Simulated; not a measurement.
## NMR crystallography of KCrClO₃: given against relaxed positions

Start: an entry of the Crystallography Open Database (COD), atoms as given.

Space group P2_1/c (No. 14); a = 7.7900, b = 7.5000, c = 7.8000 Å, β = 91.33°.

| site | Wyckoff | site symmetry | x | y | z |
| --- | --- | --- | --- | --- | --- |
| K | 4e | 1 | 0.2000 | 0.6300 | 0.1300 |
| Cr | 4e | 1 | 0.2200 | 0.1270 | 0.1170 |
| Cl | 4e | 1 | 0.4550 | 0.2800 | 0.1330 |
| O13 | 4e | 1 | 0.2110 | 0.0050 | 0.2750 |
| O17 | 4e | 1 | 0.2280 | 0.0050 | 0.9680 |
| O21 | 4e | 1 | 0.0600 | 0.2450 | 0.1100 |

One atom of each set is listed.

All values are calculated (DFT, PBE, plane waves and PAW, scalar-relativistic, 420 eV cutoff, Γ-centred 3×3×3 k-points, Fermi–Dirac smearing 0.02 eV), not measured.

The largest force at the start is 8.4 eV/Å. Relaxing the ions at fixed cell moves them by 0.224 Å at most (atom 15, O) and 0.146 Å rms. End positions:

K (0.1834, 0.6435, 0.1363)
Cr (0.2238, 0.1253, 0.1304)
Cl (0.4571, 0.2849, 0.1436)
O13 (0.2097, 0.0091, 0.3034)
O17 (0.2289, 0.9943, 0.9671)
O21 (0.0647, 0.2631, 0.1141)

```tsv
site	moved (Å)	first shell before	first shell after	V_zz before (10²¹ V/m²)	η before
K	0.172	8 O at 2.83–3.43 Å, 3 Cl at 3.29–3.48 Å	8 O at 2.79–3.27 Å, 3 Cl at 3.42–3.63 Å; also 1 Cr at 3.63 Å	-1.10	0.89
Cr	0.109	3 O at 1.48–1.54 Å	3 O at 1.61–1.62 Å, 1 Cl at 2.18 Å	6.18	0.71
Cl	0.091	1 Cr at 2.16 Å	1 Cr at 2.18 Å	14.39	0.14
O13	0.224	1 Cr at 1.54 Å	1 Cr at 1.61 Å	-5.80	0.87
O17	0.081	1 Cr at 1.48 Å	1 Cr at 1.61 Å	5.04	0.81
O21	0.144	1 Cr at 1.53 Å	1 Cr at 1.62 Å	5.09	0.89
```

Problem. What are V_zz and η after the relaxation?

Solution. 

```csv
site,V_zz after,η after,change of V_zz
K,-1.38,0.61,-0.28
Cr,6.20,0.11,+0.02
Cl,15.80,0.08,+1.41
O13,-5.15,0.84,+0.65
O17,-5.11,0.87,–
O21,-5.31,0.84,–
```

The largest change of V_zz along a kept axis is on Cl, from 14.39 to 15.80. The whole tensor moves most on Cr, by 2.52 along its most changed direction. In per cent, |V_zz| changes by +25 on K, 0 on Cr, +10 on Cl, -11 on O (all sites that start above 0.5, bar those whose gradient vanishes or changes sign or whose main axis turns by over 40°). Where |V_zz| stays above 0.1 and the axes keep their order, η moves most on Cr, from 0.71 to 0.11. On O21, O17 the largest principal value lies along another axis in the second run, so the two V_zz can't be compared directly. Forces this large mark an entry whose positions are poorly determined or wrongly transcribed.

Before: The database positions are far from the calculated equilibrium, so these values describe the entry as written and may be far from the real compound's.
After: The database positions were far from equilibrium, so the relaxed structure may not be the compound's real one.

Of two timed runs behind this (inputs of 24 atoms), the shorter needed 55 s of wall time and the longer 5 min, on one thread of Arm Neoverse V2. Launch command: `dft run input.yaml --threads 1 --pin off --max-ram 3072MiB --backend cpu --events-out ev --progress --plain --runs-dir out`. The hosts were shared with other jobs. The program was a development build.
